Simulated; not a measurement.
# YbRh₃C, space group Pm-3m: a dry run that shows the plan

Computed with an electronic-structure code, Python API.

Run as a notebook:

```python
import dft as az
```

```python
ybrh3c = (
    az.Lattice.of([4.135533, 0.0, 0.0], [0.0, 4.135533, 0.0], [0.0, 0.0, 4.135533])
    .atom("Yb", [0.0, 0.0, 0.0])
    .atom("Rh", [0.0, 0.5, 0.5])
    .atom("Rh", [0.5, 0.5, 0.0])
    .atom("Rh", [0.5, 0.0, 0.5])
    .atom("C", [0.5, 0.5, 0.5])
)
```

```python
ybrh3c.resolved().sites[-1]
```

    Site(symbol='C', position=(0.5, 0.5, 0.5), moment=None, axis=None, held=None, saved=None)

```python
base = (
    ybrh3c.calculation()
    .functional("r2scan", dispersion="d3bj")
    .basis(12 * az.Ha)
    .kpoints(mesh=(6, 6, 6))
    .occupations(az.OccupationsMethod.COLD, width=0.02)
    .scf(tolerance=1e-05, extra_bands=6, self_checks="high")
)
session = base.session()
print("features:", ", ".join(session.active_features))
print("SCF threshold (eV):", session.dr2_threshold)
planned = session.plan(dry_run=True)
told = planned.describe()
for name in ("ecut_ev", "ecutrho_ev", "n_bands", "nominal_top_band", "n_pw_range", "fft_dense", "fft_smooth", "n_sym_ops", "cell_volume_ang3"):
    print(f"{name:18s} {told[name]}")
for notice in planned.prep()["deck_notices"]:
    print("resolved:", notice["kind"])
```

    DeckWarning: basis.ecutwfc = 326.536634951856 eV is below the records' recommended 500 eV, and the density's cutoff is lower with it unless basis.ecutrho_ratio is high enough to keep the records' density cutoff: compare with a run at a higher cutoff
    DeckWarning: the engine holds no damping parameters fitted to this dispersion correction and functional, so the run takes those fitted to r2scan beside the three-body term, which d3bj leaves out (hamiltonian.dispersion, under Limitations)
    features: FinerXcGrid, AnyPaw, Paw, Mgga, R2scan, PairwiseDispersion, FractionalOccupations, ColdSmearing
    SCF threshold (eV): 1e-05
    ecut_ev            326.536634951856
    ecutrho_ev         1306.146539807424
    n_bands            46
    nominal_top_band   40
    n_pw_range         [916, 968]
    fft_dense          [25, 25, 25]
    fft_smooth         [25, 25, 25]
    n_sym_ops          48
    cell_volume_ang3   70.72850396105045
    resolved: cutoff_below_recommended
    resolved: cutoff_auto_derived
    resolved: extra_bands_typed
    resolved: empty_state_headroom_below_auto
    resolved: mixing_algorithm_auto_resolved
    resolved: dispersion_damping_borrowed
    resolved: check_enabled

The structure comes from a database and needn't be a stable phase.

Time and hardware: the run behind this (5 atoms in its input) took 1.1 s (wall time) on one thread of Arm Neoverse V1. The host was shared with other jobs. The program was a development build.
